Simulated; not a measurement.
input.yaml

```yaml
crystal:
  lattice:
    - [0.0, 2.7942, 2.7942]
    - [2.7942, 0.0, 2.7942]
    - [2.7942, 2.7942, 0.0]
  atoms:
    - { symbol: Ca, position: [0.0, 0.0, 0.0] }
basis:
  ecutwfc: 420
kpoints:
  mp_grid: { grid: [6, 6, 6] }
hamiltonian:
  xc: pbe
scf:
  occupations: { method: gaussian, width: 0.1 }
output:
  forces: true
  stress: true
  eigenvalues: true
```

Run as
```bash
dft run input.yaml --threads 1 --pin off --max-ram 2560MiB --backend cpu --events-out ev --progress --plain --runs-dir out
```

Theory: DFT PBE, scalar-relativistic, plane waves, PAW.

Abridged output:

```
Pseudopotentials: kind: paw
Pseudopotential: Ca, paw, valence charge 10, recommended cutoff 420 eV (normal)
Functional definition: PBE
Crystal: 1 atom, lattice volume = 43.632 Å³
Basis set: ecut = 420 eV, 869 PW (Γ), exchange–correlation on 54×54×54 points (8 copies of the dense FFT grid, shifted against one another)
Bands: 9, of which v1, the nominal top of the filled ones, is band 5 counted from 1 (4 counted from 0)
Symmetry: 48 space group operations
Space group: Fm-3m (ITA 225), of the structure as read, at distance tolerance 3.5e-5 Å
k-points: 16 of 216
Initial density: superposition of atomic densities (neutral atoms: chi_scale 0, normalization atom), corrected by the library's trained network
Initial wavefunctions: pseudopotential atomic-orbital guess
Functional: x = pbe(κ = 0.804, μ = 0.21951497), c = pbe(β = 0.06672455)
SCF iter   1: F=—  HF=-1816.837006 eV  |F-HF|=—  |Δ(HF+E_count)|=         —  Δρ=1.15e-3  dr2=8.60e-4  ethr=1.77e-3  ⟨swp⟩=5.5  Hψ=1136  notcnv=0
SCF iter   2: F=—  HF=-1816.837090 eV  |F-HF|=—  |Δ(HF+E_count)|=   8.44e-5  Δρ=7.73e-4  dr2=4.20e-4  ethr=8.60e-6  ⟨swp⟩=2.1  Hψ=316  notcnv=0
SCF iter   3: F=—  HF=-1816.837161 eV  |F-HF|=—  |Δ(HF+E_count)|=   7.09e-5  Δρ=2.73e-4  dr2=6.29e-5  ethr=4.20e-6  ⟨swp⟩=1.0  Hψ=144  notcnv=0
SCF iter   4: F=—  HF=-1816.837140 eV  |F-HF|=—  |Δ(HF+E_count)|=   2.14e-5  Δρ=1.13e-4  dr2=5.73e-6  ethr=6.29e-7  ⟨swp⟩=2.3  Hψ=207  notcnv=0
SCF iter   5: F=—  HF=-1816.837142 eV  |F-HF|=—  |Δ(HF+E_count)|=   1.78e-6  Δρ=1.96e-5  dr2=1.95e-7  ethr=5.73e-8  ⟨swp⟩=2.3  Hψ=213  notcnv=0
SCF iter   6: F=-1816.837142 eV  HF=-1816.837142 eV  |F-HF|=2.68e-8  |Δ(HF+E_count)|=   3.49e-8  Δρ=6.92e-6  dr2=4.09e-8  ethr=1.00e-9  ⟨swp⟩=4.7  Hψ=719  notcnv=0
SCF 1 converged in 6 iterations: F = -1816.837142 eV  dr2 = 4.09e-8
SCF converged after 6 iterations
Free energy (F): -1816.837142 eV
Harris-Foulkes:  -1816.837142 eV  (|F-HF|=2.68e-8)
Internal energy: -1816.821981 eV  (E = F + TS)
E sigma→0 (E₀):  -1816.829561 eV
Entropy (-TS):   -0.015160 eV (-15.160 meV/atom)
Fermi energy:    4.762331 eV
--- Per-component energies (eV) ---
  E_band       = -178.031669
  E_kinetic    = 275.253824
  E_local      = -858.771989  (includes V_loc(G=0)·N_el)
  E_nonlocal   = 63.601631
  E_hartree    = 287.763139
  E_xc         = -135.751282
  E_vxc        = -169.191205  (∫ρ·V_xc dr)
  E_paw        = -858.225969  (= ΣΔE_a)
  E_vpaw       = -64.444382  (= ΣTr[D̂ρ^β])
  E_aug_tail   = -0.000006  (compensation charges beyond the density's cutoff)
  E_ewald      = -590.691329
  E_smearing   = -0.015160  (= −TS)
--- Forces (eV/Å), atoms counted from 1 ---
  atom   1  Ca     0.00000000     0.00000000     0.00000000
--- Stress (GPa, compression-positive) ---
       -0.638173       0.000000       0.000000
        0.000000      -0.638173       0.000000
        0.000000       0.000000      -0.638173
  P = ⅓ Tr σ = -0.6382 GPa (-6.382 kbar)
--- Band table (eV; the first three rows and the last of 16) ---
  k-point 0: bands = ["-37.3811", "-18.3021", "-18.3021", "-18.3021", "0.7549", "7.0103", "7.0103", "7.0103", "8.0356"]
  k-point 1: bands = ["-37.3782", "-18.3328", "-18.3063", "-18.3063", "1.2087", "6.5626", "7.1378", "7.1378", "7.9504"]
  k-point 2: bands = ["-37.3724", "-18.3936", "-18.3149", "-18.3149", "2.4432", "5.5918", "7.0387", "7.0387", "8.3091"]
  k-point 15: bands = ["-37.3658", "-18.3993", "-18.3644", "-18.3476", "4.7281", "5.3415", "5.4887", "7.6021", "8.8699"]
```

The calculation finished and met its thresholds.

Time: 1.6 s on 1 thread of Arm Neoverse V1, on a shared host, peak memory 0.25 GiB.

The k mesh is coarse.